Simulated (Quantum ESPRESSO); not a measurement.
# Nb (Im-3m) in Quantum ESPRESSO: further runs

Aim: see how the results for Nb move with the level of theory and the settings. Levels: PBE, LDA, r2SCAN, PBEsol, rev-vdW-DF2. Tasks: band structure, single point, equation of state.

Program: Quantum ESPRESSO 7.5. These are calculated values, not measurements. Logs are shortened: lines on timing, memory, paths and dates and some standing lists are left out, and cuts for length are marked.

**What was measured.**

From “Pressure effects on the electronic structure and superconductivity of (TaNb)0.67(HfZrTi)0.33 high entropy alloy”, 2019, arxiv:1910.08312, for a bulk crystal of Nb: bulk modulus 169 GPa.

The runs below are set against these values where they give the same quantity.

### 1 Starting point

The structure is cubic, space group Im-3m (No. 229). Conventional cell: a = 3.328 Å, b = 3.328 Å, c = 3.328 Å, α = 90.00°, β = 90.00°, γ = 90.00°. Nb (site symmetry m-3m) is surrounded by 8 Nb at 2.88 Å.

### 2 Band structure, PBE, spin-orbit coupling, no magnetisation

pw.in reads:

```
&CONTROL
  calculation = 'scf'
  prefix = 'pwscf'
  outdir = './tmp'
  pseudo_dir = './pseudo'
  tprnfor = .true.
  tstress = .true.
  disk_io = 'low'
/
&SYSTEM
  ibrav = 0
  nat = 1
  ntyp = 1
  ecutwfc = 82
  nbnd = 24
  occupations = 'smearing'
  smearing = 'fd'
  degauss = 0.00367493
  noncolin = .true.
  lspinorb = .true.
/
&ELECTRONS
  conv_thr = 2d-10
  electron_maxstep = 120
  mixing_beta = 0.5
/
ATOMIC_SPECIES
Nb    92.9064 Nb.upf
CELL_PARAMETERS angstrom
  -1.6639500000    1.6639500000    1.6639500000
   1.6639500000   -1.6639500000    1.6639500000
   1.6639500000    1.6639500000   -1.6639500000
ATOMIC_POSITIONS angstrom
Nb     0.0000000000    0.0000000000    0.0000000000
K_POINTS automatic
11 11 11 0 0 0
```

bands.in reads:

```
&CONTROL
  calculation = 'bands'
  prefix = 'pwscf'
  outdir = './tmp'
  pseudo_dir = './pseudo'
  disk_io = 'low'
  verbosity = 'high'
/
&SYSTEM
  ibrav = 0
  nat = 1
  ntyp = 1
  ecutwfc = 82
  nbnd = 24
  occupations = 'smearing'
  smearing = 'fd'
  degauss = 0.00367493
  noncolin = .true.
  lspinorb = .true.
/
&ELECTRONS
  conv_thr = 1d-08
  electron_maxstep = 120
  mixing_beta = 0.5
  diago_full_acc = .true.
/
ATOMIC_SPECIES
Nb    92.9064 Nb.upf
CELL_PARAMETERS angstrom
  -1.6639500000    1.6639500000    1.6639500000
   1.6639500000   -1.6639500000    1.6639500000
   1.6639500000    1.6639500000   -1.6639500000
ATOMIC_POSITIONS angstrom
Nb     0.0000000000    0.0000000000    0.0000000000
K_POINTS crystal
60
 0.0000000000  0.0000000000  0.0000000000 1
 0.0416666667 -0.0416666667  0.0416666667 1
 0.0833333333 -0.0833333333  0.0833333333 1
 0.1250000000 -0.1250000000  0.1250000000 1
 0.1666666667 -0.1666666667  0.1666666667 1
 0.2083333333 -0.2083333333  0.2083333333 1
 0.2500000000 -0.2500000000  0.2500000000 1
 0.2916666667 -0.2916666667  0.2916666667 1
 0.3333333333 -0.3333333333  0.3333333333 1
 0.3750000000 -0.3750000000  0.3750000000 1
 0.4166666667 -0.4166666667  0.4166666667 1
 0.4583333333 -0.4583333333  0.4583333333 1
 0.5000000000 -0.5000000000  0.5000000000 1
 0.4375000000 -0.4375000000  0.5000000000 1
 0.3750000000 -0.3750000000  0.5000000000 1
 0.3125000000 -0.3125000000  0.5000000000 1
 0.2500000000 -0.2500000000  0.5000000000 1
 0.1875000000 -0.1875000000  0.5000000000 1
 0.1250000000 -0.1250000000  0.5000000000 1
 0.0625000000 -0.0625000000  0.5000000000 1
 0.0000000000  0.0000000000  0.5000000000 1
 0.0000000000  0.0000000000  0.4444444444 1
 0.0000000000  0.0000000000  0.3888888889 1
 0.0000000000  0.0000000000  0.3333333333 1
 0.0000000000  0.0000000000  0.2777777778 1
 0.0000000000  0.0000000000  0.2222222222 1
 0.0000000000  0.0000000000  0.1666666667 1
 0.0000000000  0.0000000000  0.1111111111 1
 0.0000000000  0.0000000000  0.0555555556 1
 0.0000000000  0.0000000000  0.0000000000 1
 0.0227272727  0.0227272727  0.0227272727 1
 0.0454545455  0.0454545455  0.0454545455 1
 0.0681818182  0.0681818182  0.0681818182 1
 0.0909090909  0.0909090909  0.0909090909 1
 0.1136363636  0.1136363636  0.1136363636 1
 0.1363636364  0.1363636364  0.1363636364 1
 0.1590909091  0.1590909091  0.1590909091 1
 0.1818181818  0.1818181818  0.1818181818 1
 0.2045454545  0.2045454545  0.2045454545 1
 0.2272727273  0.2272727273  0.2272727273 1
 0.2500000000  0.2500000000  0.2500000000 1
 0.2708333333  0.1875000000  0.2708333333 1
 0.2916666667  0.1250000000  0.2916666667 1
 0.3125000000  0.0625000000  0.3125000000 1
 0.3333333333  0.0000000000  0.3333333333 1
 0.3541666667 -0.0625000000  0.3541666667 1
 0.3750000000 -0.1250000000  0.3750000000 1
 0.3958333333 -0.1875000000  0.3958333333 1
 0.4166666667 -0.2500000000  0.4166666667 1
 0.4375000000 -0.3125000000  0.4375000000 1
 0.4583333333 -0.3750000000  0.4583333333 1
 0.4791666667 -0.4375000000  0.4791666667 1
 0.5000000000 -0.5000000000  0.5000000000 1
 0.2500000000  0.2500000000  0.2500000000 1
 0.2083333333  0.2083333333  0.2916666667 1
 0.1666666667  0.1666666667  0.3333333333 1
 0.1250000000  0.1250000000  0.3750000000 1
 0.0833333333  0.0833333333  0.4166666667 1
 0.0416666667  0.0416666667  0.4583333333 1
 0.0000000000  0.0000000000  0.5000000000 1
```

Potentials or basis: PseudoDojo 0.4 FR PBE standard.

Launch:

```console
> OMP_NUM_THREADS=1 pw.x -in pw.in > pw.out
> OMP_NUM_THREADS=1 pw.x -in bands.in > bands.out
```

pw.out:

```text
This program is part of the open-source Quantum ESPRESSO suite
     for quantum simulation of materials; please cite
[... 9 lines left out ...]
     --------------------
     sticks:   dense  smooth     PW     G-vecs:    dense   smooth      PW
     Sum         731     731    229                12527    12527    2171

     Using Slab Decomposition

     bravais-lattice index     =            0
     lattice parameter (alat)  =       5.4463  a.u.
     unit-cell volume          =     124.3591 (a.u.)^3
     number of atoms/cell      =            1
     number of atomic types    =            1
     number of electrons       =        13.00
     number of Kohn-Sham states=           24
     kinetic-energy cutoff     =      82.0000  Ry
     charge density cutoff     =     328.0000  Ry
     scf convergence threshold =      2.0E-10
     mixing beta               =       0.5000
     number of iterations used =            8  plain     mixing
     Exchange-correlation= PBE
                           (   1   4   3   4   0   0   0)
     Non magnetic calculation with spin-orbit

     celldm(1)=   5.446278  celldm(2)=   0.000000  celldm(3)=   0.000000
     celldm(4)=   0.000000  celldm(5)=   0.000000  celldm(6)=   0.000000

     crystal axes: (cart. coord. in units of alat)
               a(1) = (  -0.577350   0.577350   0.577350 )
               a(2) = (   0.577350  -0.577350   0.577350 )
               a(3) = (   0.577350   0.577350  -0.577350 )

     reciprocal axes: (cart. coord. in units 2 pi/alat)
               b(1) = ( -0.000000  0.866025  0.866025 )
               b(2) = (  0.866025 -0.000000  0.866025 )
               b(3) = (  0.866025  0.866025  0.000000 )

     PseudoPot. # 1 for Nb read from file:
     Nb.upf
     Pseudo is Norm-conserving + core correction, Zval = 13.0
     Generated using ONCVPSP code by D. R. Hamann
     Using radial grid of 1680 points, 10 beta functions with:
                l(1) =   0
                l(2) =   0
                l(3) =   1
                l(4) =   1
                l(5) =   1
                l(6) =   1
                l(7) =   2
                l(8) =   2
                l(9) =   2
               l(10) =   2

     atomic species   valence    mass     pseudopotential
     Nb               13.00    92.90640     Nb( 1.00)

     48 Sym. Ops., with inversion, found

   Cartesian axes

     site n.     atom                  positions (alat units)
         1        Nb     tau(   1) = (   0.0000000   0.0000000   0.0000000  )

     number of k points=    56  Fermi-Dirac smearing, width (Ry)=  0.0037
                       cart. coord. in units 2pi/alat
        k(    1) = (   0.0000000   0.0000000   0.0000000), wk =   0.0007513
        k(    2) = (   0.0787296   0.0787296   0.0000000), wk =   0.0090158
        k(    3) = (   0.1574592   0.1574592   0.0000000), wk =   0.0090158
        k(    4) = (   0.2361887   0.2361887   0.0000000), wk =   0.0090158
        k(    5) = (   0.3149183   0.3149183   0.0000000), wk =   0.0090158
        k(    6) = (   0.3936479   0.3936479   0.0000000), wk =   0.0090158
[... 48 lines left out ...]
        k(   55) = (  -0.7872958  -0.0787296  -0.0787296), wk =   0.0060105
        k(   56) = (  -0.0000000  -0.0000000   0.7872958), wk =   0.0045079

     Dense  grid:    12527 G-vectors     FFT dimensions: (  32,  32,  32)

     Initial potential from superposition of free atoms

     starting charge      12.9977, renormalised to      13.0000
     Starting wfcs are   20 randomized atomic wfcs +    4 random wfcs

     Self-consistent Calculation

     iteration #  1     ecut=    82.00 Ry     beta= 0.50
     Davidson diagonalization with overlap
     ethr =  1.00E-02,  avg # of iterations =  3.7

     Threshold (ethr) on eigenvalues was too large:
     Diagonalizing with lowered threshold

     Davidson diagonalization with overlap
     ethr =  7.08E-04,  avg # of iterations =  1.3

     total energy              =    -124.56021182 Ry
     estimated scf accuracy    <       0.09390207 Ry

     iteration #  2     ecut=    82.00 Ry     beta= 0.50
     Davidson diagonalization with overlap
     ethr =  7.22E-04,  avg # of iterations =  2.1

     total energy              =    -124.57177327 Ry
     estimated scf accuracy    <       0.00385947 Ry

     iteration #  3     ecut=    82.00 Ry     beta= 0.50
     Davidson diagonalization with overlap
     ethr =  2.97E-05,  avg # of iterations =  2.4

     total energy              =    -124.57206357 Ry
     estimated scf accuracy    <       0.00048191 Ry

     iteration #  4     ecut=    82.00 Ry     beta= 0.50
     Davidson diagonalization with overlap
     ethr =  3.71E-06,  avg # of iterations =  2.4

     total energy              =    -124.57208057 Ry
     estimated scf accuracy    <       0.00000618 Ry

     iteration #  5     ecut=    82.00 Ry     beta= 0.50
     Davidson diagonalization with overlap
     ethr =  4.75E-08,  avg # of iterations =  2.2

     total energy              =    -124.57208271 Ry
     estimated scf accuracy    <       0.00000101 Ry

     iteration #  6     ecut=    82.00 Ry     beta= 0.50
     Davidson diagonalization with overlap
     ethr =  7.75E-09,  avg # of iterations =  1.9

     total energy              =    -124.57208291 Ry
     estimated scf accuracy    <          5.5E-09 Ry

     iteration #  7     ecut=    82.00 Ry     beta= 0.50
     Davidson diagonalization with overlap
     ethr =  4.20E-11,  avg # of iterations =  2.0

     total energy              =    -124.57208291 Ry
     estimated scf accuracy    <          3.0E-10 Ry

     iteration #  8     ecut=    82.00 Ry     beta= 0.50
     Davidson diagonalization with overlap
     ethr =  2.29E-12,  avg # of iterations =  1.6

     End of self-consistent calculation

          k = 0.0000 0.0000 0.0000 (  1553 PWs)   bands (ev):

   -36.8346 -36.8346 -13.7017 -13.7017 -11.5139 -11.5139 -11.5139 -11.5139
    11.6552  11.6552  17.8508  17.8508  17.8508  17.8508  17.9602  17.9602
    20.7243  20.7243  20.7243  20.7243  31.7486  31.7486  31.7486  31.7486

          k = 0.0787 0.0787 0.0000 (  1533 PWs)   bands (ev):

   -36.8171 -36.8171 -13.7439 -13.7439 -11.5971 -11.5971 -11.5302 -11.5302
    11.9825  11.9825  17.6819  17.6819  17.8319  17.8319  18.2116  18.2116
    20.4467  20.4467  20.7284  20.7284  31.9990  31.9995  32.4361  32.4368

          k = 0.1575 0.1575 0.0000 (  1549 PWs)   bands (ev):

   -36.7697 -36.7697 -13.8637 -13.8637 -11.8077 -11.8077 -11.5717 -11.5717
    12.8397  12.8397  17.2046  17.2046  17.5789  17.5789  19.1226  19.1226
    20.1421  20.1421  20.7763  20.7763  32.2845  32.2846  33.5291  33.5295

          k = 0.2362 0.2362 0.0000 (  1553 PWs)   bands (ev):

   -36.7071 -36.7071 -14.0349 -14.0349 -12.0575 -12.0575 -11.6219 -11.6219
    13.7506  13.7506  16.6515  16.6515  17.4577  17.4577  20.2880  20.2880
    20.5301  20.5301  20.9302  20.9302  31.5050  31.5050  32.8697  32.8697

          k = 0.3149 0.3149 0.0000 (  1565 PWs)   bands (ev):

   -36.6488 -36.6488 -14.2060 -14.2060 -12.2630 -12.2630 -11.6641 -11.6641
    14.0237  14.0237  16.2012  16.2012  18.2690  18.2690  20.6331  20.6331
    21.1655  21.1655  22.1900  22.1900  30.1442  30.1442  30.9676  30.9676

          k = 0.3936 0.3936 0.0000 (  1556 PWs)   bands (ev):

   -36.6139 -36.6139 -14.3135 -14.3135 -12.3750 -12.3750 -11.6876 -11.6876
    13.9184  13.9184  15.9544  15.9544  19.4577  19.4577  20.7630  20.7630
    21.3730  21.3730  23.5051  23.5051  29.2393  29.2393  29.4893  29.4893

          k = 0.1575 0.0787 0.0787 (  1534 PWs)   bands (ev):

   -36.7846 -36.7846 -13.8247 -13.8247 -11.7394 -11.7394 -11.5638 -11.5638
    12.5844  12.5844  17.4327  17.4327  17.5380  17.5380  18.8818  18.8818
    20.0781  20.0781  20.8379  20.8379  32.4638  32.4638  33.1289  33.1289

          k = 0.2362 0.1575 0.0787 (  1555 PWs)   bands (ev):

   -36.7296 -36.7296 -13.9687 -13.9687 -11.9606 -11.9606 -11.6201 -11.6201
    13.5479  13.5479  16.9257  16.9257  17.1993  17.1993  19.9225  19.9225
    20.1447  20.1447  21.0414  21.0414  32.3934  32.3934  33.3461  33.3461
[... 259 lines left out ...]
          k =-0.7873-0.1575-0.1575 (  1564 PWs)   bands (ev):

   -36.5018 -36.5018 -14.4066 -14.4066 -12.4571 -12.4571 -12.1974 -12.1974
    14.7509  14.7509  14.9930  14.9930  18.8085  18.8085  20.9128  20.9128
    22.6043  22.6043  26.6836  26.6836  27.8659  27.8659  29.2346  29.2346

          k =-0.0000-0.0000 0.6298 (  1565 PWs)   bands (ev):

   -36.5083 -36.5083 -14.3827 -14.3827 -12.3673 -12.3673 -12.2673 -12.2673
    14.7210  14.7210  14.9327  14.9327  20.2011  20.2011  20.3507  20.3507
    21.7818  21.7818  23.7857  23.7857  30.5259  30.5259  30.8846  30.8846

          k =-0.0000-0.0787 0.7086 (  1564 PWs)   bands (ev):

   -36.4821 -36.4821 -14.4296 -14.4296 -12.4297 -12.4297 -12.3090 -12.3090
    14.3812  14.3812  14.5559  14.5559  20.6434  20.6434  20.9080  20.9080
    22.8405  22.8405  25.4504  25.4504  28.3071  28.3071  29.0395  29.0395

          k =-0.7873-0.0787-0.0787 (  1566 PWs)   bands (ev):

   -36.4695 -36.4695 -14.4495 -14.4495 -12.4443 -12.4443 -12.3436 -12.3436
    14.2582  14.2582  14.2667  14.2667  20.7804  20.7804  22.4321  22.4321
    22.4653  22.4653  26.8672  26.8672  27.2595  27.2595  27.5736  27.5736

          k =-0.0000-0.0000 0.7873 (  1573 PWs)   bands (ev):

   -36.4575 -36.4575 -14.4673 -14.4673 -12.4242 -12.4242 -12.4101 -12.4101
    14.0116  14.0116  14.0620  14.0620  22.3139  22.3139  22.4399  22.4399
    22.8310  22.8310  25.9245  25.9245  27.0555  27.0555  27.3799  27.3799

     the Fermi energy is    17.4841 ev

!    total energy              =    -124.57208291 Ry
     estimated scf accuracy    <          2.2E-12 Ry
     smearing contrib. (-TS)   =      -0.00108105 Ry
     internal energy E=F+TS    =    -124.57100186 Ry

     The total energy is F=E-TS. E is the sum of the following terms:
     one-electron contribution =     -15.81771828 Ry
     hartree contribution      =      15.16642798 Ry
     xc contribution           =     -26.12227182 Ry
     ewald contribution        =     -97.79743974 Ry

     convergence has been achieved in   8 iterations

     Forces acting on atoms (cartesian axes, Ry/au):

     atom    1 type  1   force =     0.00000000    0.00000000    0.00000000

     Total force =     0.000000     Total SCF correction =     0.000000

     Computing stress (Cartesian axis) and pressure

          total   stress  (Ry/bohr**3)                   (kbar)     P=      -16.07
  -0.00010923  -0.00000000  -0.00000000          -16.07       -0.00       -0.00
  -0.00000000  -0.00010923  -0.00000000           -0.00      -16.07       -0.00
  -0.00000000  -0.00000000  -0.00010923           -0.00       -0.00      -16.07

=------------------------------------------------------------------------------=
   JOB DONE.
=------------------------------------------------------------------------------=
```

Wall time 65 s (1 thread of Arm Neoverse V1, shared host); peak memory 0.12 GiB.

What came out:

```yaml
Free_energy: -1694.8895 eV
Pressure: -1.6 GPa
Band_gap_on_the_k_mesh: none (metal or under the smearing width)
```

Levels at the corners of the path, in eV from the Fermi level:
| point | band 9 | band 10 | band 11 | band 12 | band 13 | band 14 | band 15 | band 16 |
| --- | --- | --- | --- | --- | --- | --- | --- | --- |
| Γ | -5.83 | -5.83 | 0.37 | 0.37 | 0.37 | 0.37 | 0.48 | 0.48 |
| H | -3.56 | -3.56 | -3.56 | -3.56 | 5.43 | 5.43 | 5.43 | 5.43 |
| N | -3.59 | -3.59 | -1.56 | -1.56 | 2.21 | 2.21 | 3.25 | 3.25 |
| Γ | -5.83 | -5.83 | 0.37 | 0.37 | 0.37 | 0.37 | 0.48 | 0.48 |
| P | -1.14 | -1.14 | -1.00 | -1.00 | -1.00 | -1.00 | 4.05 | 4.05 |
| H | -3.56 | -3.56 | -3.56 | -3.56 | 5.43 | 5.43 | 5.43 | 5.43 |
| P | -1.14 | -1.14 | -1.00 | -1.00 | -1.00 | -1.00 | 4.05 | 4.05 |
| N | -3.59 | -3.59 | -1.56 | -1.56 | 2.21 | 2.21 | 3.25 | 3.25 |

[end of part 1 of 3]
